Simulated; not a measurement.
**Ti2O under changes of volume**

One of the cells (11.596 Å³/atom); the others are scaled copies at fixed shape and fractional positions:

```
Ti O
1.0
     2.91940    0.00000    0.00000
    -1.45970    2.52827    0.00000
     0.00000    0.00000    4.71300
Ti O
2 1
Direct
  0.33333 0.66667 0.72126
  0.66667 0.33333 0.27874
  0.00000 0.00000 0.00000
```

* Program: an electronic-structure code
* Functional: LDA
* Potentials or basis: all-electron LAPW, scalar-relativistic
* Cutoff: 318 eV (chosen from the basis error)
* Basis error allowed: 0.002 eV/atom
* k mesh: 10 × 10 × 6
* Occupations: fermi-dirac, width 0.05 eV
* Spin: no spin polarisation

```tsv
volume (Å³/atom)	energy over the lowest point (meV/atom)	pressure (GPa)	largest force (eV/Å)
10.900	22.64	12.9	1.485
11.132	7.92	7.5	1.477
11.364	0.61	2.7	1.464
11.596	0.00	-1.7	1.449
11.828	5.38	-5.6	1.430
12.059	16.17	-9.2	1.409
12.291	?	?	?
```

What does the run at 12.291 Å³/atom give?

Energy over the lowest point 31.83 meV/atom; pressure -12.4 GPa; largest force 1.386 eV/Å.

Worked out: A Birch-Murnaghan fit of order 3 (a polynomial in V^(-2/3)) to the other rows has its minimum at 11.50 Å³/atom with B0 = V·E''(V) = 215 GPa and B' = 4.1 at fixed shape and positions, which overstates the stiffness. It gives 31.89 meV/atom at 12.291 Å³/atom, against the run's 31.83, and -dE/dV = -12.4 GPa, against -12.4.

Energies are extrapolated to zero smearing.

Caveats: forces of over 1 eV/Å show positions far from the minimum, so gaps and moduli don't describe the material at rest.

Run times: 7 timed runs behind this (LDA single point; inputs of 3 atoms) needed 12 to 13 s of wall time each (median 13 s), on 2 threads of Arm Neoverse V1. Launch command: `dft run input.yaml --threads 2 --pin off --max-ram 8192MiB --backend cpu --events-out ev --progress --plain --runs-dir out`. The hosts were shared with other jobs. The program was a development build.
